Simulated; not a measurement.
## MoIr: pressure against volume

MoIr, Pmma, a = 4.433 Å, b = 2.758 Å, c = 4.819 Å. The structure is a COD entry; whether it is the stable form wasn't checked. The program: r2SCAN, PAW, 500 eV, Γ-centred 10×16×10 mesh on 4 atoms, Gaussian smearing 0.10 eV; no spin polarisation. Shape and atoms are relaxed at each volume; pressure is positive in compression.

| V (Å³/atom) | P (GPa) |
| --- | --- |
| 13.843 | ? |
| 14.285 | 10.80 |
| 14.726 | -0.01 |
| 15.168 | -9.13 |
| 15.610 | -16.80 |

Take V0 = 14.726 Å³/atom, count pressures from its P0 = -0.01 GPa, fit the third-order Birch–Murnaghan form to the other rows, and predict the missing pressure.

With the Eulerian strain f = ½[(V0/V)^(2/3) − 1] and y = (P − P0)/[3f(1 + 2f)^(5/2)], the form is the line y = B0 + 1.5 B0 (B0′ − 4) f. Rows (f, y): 0.01024, 334.5; -0.00976, 327.2; -0.01906, 323.6. Means f = -0.006193, y = 328.43; Σ(Δf)² = 0.0004483, ΣΔfΔy = 0.1663; the slope is their ratio. y = 330.7 + 370.9 f GPa, so B0 = 330.7 GPa and B0′ = 4 + 2 × (370.9)/(3 × 330.7) = 4.75. At V = 13.843, f = 0.02104, y = 338.50 and P = 23.68 GPa. The run gave 23.58 GPa, so the fit is 0.10 GPa too high, a small miss on the scale of the series. The form still works here, 33 % of the fitted range beyond its end.

Spin–orbit coupling is left out, which can shift energies with elements as heavy as these.

Wall-clock times with 4 atoms in the input, where recorded: r2SCAN fixed-volume relaxation (4 runs), 2.7 to 3.3 min each; r2SCAN cell relaxation, 6 min. They ran on one thread (processor not recorded). The times give a sense of scale, and aren't a controlled comparison. The program was a development build.
